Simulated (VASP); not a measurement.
Runs of VASP 6.6.1 on TiS. Symmetry: P-6m2, No. 187, hexagonal system. Conventional cell: a = 3.267 Å, b = 3.267 Å, c = 3.217 Å, α = 90.00°, β = 90.00°, γ = 120.00°. Ti (site symmetry -6m2) has 6 S at 2.48 Å as nearest neighbours. S (site symmetry -6m2) has 6 Ti at 2.48 Å as nearest neighbours. The cell comes from a database or a generator and needn't be the stable form of this composition.

| share of exact exchange | gap on the mesh (eV) | pressure (GPa) |
| --- | --- | --- |
| 0.4 | none | -7.3 |
| 0.05 | none | -0.7 |
| 0.25 | none | -4.6 |
| 0.15 | none | (a) |
| 0.3 | none | (b) |

Alike in all rows: task single point; level PBE0(alpha); potentials or basis VASP PAW PBE potentials, release 64 (Ti_sv, S); no spin polarisation; cell as given; k mesh 5 × 5 × 4; cutoff (eV) 520; smearing fermi-dirac 0.05 eV; the mesh is coarse, so values aren't converged.

Q: Estimate the missing entries.

A: (a) -2.7; (b) -5.6.

Caveats: all runs use coarse meshes; the PAW data sets were made with another functional, which shifts forces and pressure a little.

A gap of «none» marks a metal or a gap under the smearing width.

Time and hardware: 5 timed runs behind this (PBE0(alpha) single point; inputs of 2 atoms) took 2.5 to 4.2 min of wall time each (median 3.9 min), on one MPI rank of AMD EPYC 9R45 (Zen 5). Launch command: `mpirun -np 1 vasp_std > vasp.out`. The hosts were shared with other jobs.
